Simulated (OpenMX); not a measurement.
NbRu:

```
Ru Nb
1.0
     3.18400    0.00000    0.00000
     0.00000    3.18400    0.00000
     0.00000    0.00000    3.18400
Ru Nb
1 1
Direct
  0.50000 0.50000 0.50000
  0.00000 0.00000 0.00000
```

```yaml
Program: OpenMX 3.8.5
Task: single point
Functional: PBE
Potentials_or_basis: OpenMX 2013 PBE set, Ru7.0-s3p2d2, Nb7.0-s3p2d2, grid cutoff 400 Ry
k_mesh: 9 × 9 × 9
Occupations: fermi-dirac, width 0.05 eV
Spin: no spin polarisation
```

On this cell: pressure 2.2 GPa; largest force zero by symmetry; band gap on the k mesh none (metal or under the smearing width).

The same run follows on a disturbed copy (atoms moved at random, drawn with an rms of 0.05 Å):

```
Ru Nb
1.0
     3.18400    0.00000    0.00000
     0.00000    3.18400    0.00000
     0.00000    0.00000    3.18400
Ru Nb
1 1
Direct
  0.50359 0.50824 0.50945
  0.00849 0.99990 0.00095
```

What does the disturbed cell give?

The energy (extrapolated to zero smearing) moves by +1.7 meV/atom; pressure 2.4 GPa; largest force 0.169 eV/Å; band gap on the k mesh none (metal or under the smearing width).

Forces on the atoms (eV/Å):
```
Ru   0.069 -0.107 -0.111
Nb  -0.061  0.107  0.115
```

Caveats: the basis of atomic orbitals isn't converged, which shifts pressures, moduli and gaps.

Of two timed runs behind this (PBE single point; inputs of 2 atoms), the shorter needed 2.1 min of wall time and the longer 2.4 min, on one thread of Arm Neoverse V1. Launch command: `openmx NbRu.dat -nt 1 > NbRu.std`. The hosts were shared with other jobs, which can slow a run.
